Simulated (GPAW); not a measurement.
ZrTiN2:

```
Zr Ti N
1.0
     3.15874    0.00000    0.00000
     0.00000    3.15874    0.00000
     0.00000    0.00000    4.45966
Zr Ti N
1 1 2
Cartesian
  0.0000 0.0000 0.0000
  1.5794 1.5794 2.2298
  1.5794 1.5794 0.0000
  0.0000 0.0000 2.2298
```

The cell comes from a database or a generator and needn't be the stable form of this composition.

* Program: GPAW 26.7.0
* Task: relaxation of cell and atoms
* Functional: PBEsol
* Dispersion: D3(BJ)+ATM
* Potentials or basis: PAW data sets generated in the run's folder for this functional
* Cutoff: 800 eV
* Basis: pw
* k mesh: 6 × 6 × 5
* Occupations: fermi-dirac, width 0.05 eV
* Spin: no spin polarisation

At the start: pressure -16.0 GPa; volume 11.12 Å³/atom.

Problem. Where does the relaxation end?

Solution. Over 6 steps the energy falls by 33.3 meV/atom and the volume is 10.45 Å³/atom (-6.1 %); space group P4/mmm (No. 123, to 0.05 Å).

The path:
```
step  energy change (eV)  largest force (eV/Å)  pressure (GPa)  volume (Å³)
   1              0.0000                0.0000          -16.01        44.50
   2             -0.0465                0.0000          -13.30        43.97
   3             -0.1312                0.0000            1.27        41.62
   4             -0.1328                0.0000            0.00        41.79
   5             -0.1329                0.0000            0.01        41.79
   6             -0.1331                0.0000            0.00        41.80
```

Final structure:
```
CELL_PARAMETERS angstrom
3.10192 0.00000 0.00000
0.00000 3.10192 0.00000
0.00000 0.00000 4.34387
ATOMIC_POSITIONS crystal
Zr 0.00000 0.00000 0.00000
Ti 0.50000 0.50000 0.50000
N 0.50000 0.50000 0.00000
N 0.00000 0.00000 0.50000
```

Caveat: the real-space grid changes only in steps as the cell moves; pairwise dispersion overbinds metals, which lowers pressure and volume.

Run time: the GPAW run behind this (4 atoms in its input) took 3.4 min (wall time) on one thread of Intel Xeon Platinum 8488C (Sapphire Rapids). The host was shared with other jobs.
